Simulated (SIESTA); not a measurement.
The system is BiClO.

```xyz
6
Lattice="3.8855 0.0000 0.0000 0.0000 3.8855 0.0000 0.0000 0.0000 7.3489" Properties=species:S:1:pos:R:3 pbc="T T T"
Bi    0.0000    1.9428    4.9308
Bi    1.9428    0.0000    2.4181
Cl    1.9428    0.0000    6.2671
Cl    0.0000    1.9428    1.0818
O     1.9428    1.9428    3.6745
O     0.0000    0.0000    3.6745
```

Base run:

| Item | Value |
| --- | --- |
| Program | SIESTA 5.4.2 |
| Functional | PBEsol |
| Potentials or basis | PseudoDojo 0.4 standard (PBEsol files) |
| Basis | DZP (energy shift 0.003 Ry; two zetas on semicore shells) |
| Grid cutoff | 800 Ry |
| Energy shift | 0.003 Ry |
| k mesh | 7 × 7 × 4 |
| Occupations | fermi-dirac, width 0.05 eV |
| Spin | no spin polarisation |

Its results: band gap on the k mesh 2.43 eV, indirect (least direct gap 2.80 eV); pressure 2.5 GPa; largest force 0.711 eV/Å.

Task: The run is repeated on the same cell with these changes: functional from PBEsol to LDA; potentials or basis from PseudoDojo 0.4 standard (PBEsol files) to PseudoDojo 0.4 standard (LDA files). What comes out?

Result: Band gap on the k mesh 2.41 eV, indirect (least direct gap 2.75 eV); pressure -0.5 GPa; largest force 0.481 eV/Å.

Caveats: spin-orbit coupling is left out, which as a rule narrows the gap of such compounds by several tenths of an eV; the basis of atomic orbitals isn't converged, which shifts pressures, moduli and gaps.

Not every run made on this cell is shown here.

Wall times with 6 atoms in the input: LDA band structure, 2.4 min; PBEsol band structure, 2.6 min. They ran on one thread of AMD EPYC 7R43 (Zen 3). Launch command of the longer: `siesta < BiClO.fdf > BiClO.out 2>&1`. Each time covers all that its run computed. The hosts were shared with other jobs.
